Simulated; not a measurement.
Space group P4/nmm:1 (No. 129). a = 3.689 Å, b = 3.689 Å, c = 9.142 Å, α = 90.00°, β = 90.00°, γ = 90.00°
| atom | site | symmetry | x | y | z |
| --- | --- | --- | --- | --- | --- |
| Zr | 2c | 4mm | 0.0000 | 0.5000 | 0.2302 |
| Si | 2a | -4m2 | 0.0000 | 0.0000 | 0.0000 |
| Te | 2c | 4mm | 0.0000 | 0.5000 | 0.6326 |

Equation of state of this ZrSiTe structure (not necessarily the ground state), with shape and atoms relaxed at each volume where symmetry leaves them free. It has no gap at any of these volumes. Method: DFT PBE+D3(BJ), scalar-relativistic, plane waves, PAW.

Cutoff 420 eV; k points 10×10×4 on the computed 6-atom cell (Γ-centred); Gaussian smearing, width 0.10 eV; no spin polarisation.

| V (Å³/atom) | E − E(largest V) (meV/atom) | P (GPa) |
| --- | --- | --- |
| 18.245 | 75.91 | 13.63 |
| 18.867 | 33.01 | 8.70 |
| 19.489 | 6.36 | 5.12 |
| 20.111 | -7.69 | 2.11 |
| 20.733 | -11.81 | 0.01 |
| 21.355 | -8.39 | -1.62 |
| 21.977 | 0.00 | -2.47 |

Q: Fit a third-order Birch–Murnaghan equation to E(V).

A: V0 = 20.75 Å³/atom, B0 = 63 GPa, B0' = 8.6.

Spin-orbit coupling is left out, which matters for the bands of heavy elements.

Cost: 7 runs of about 14 core-minutes in all, on Intel Xeon Platinum 8259CL (Skylake/Cascade Lake) (shared hosts).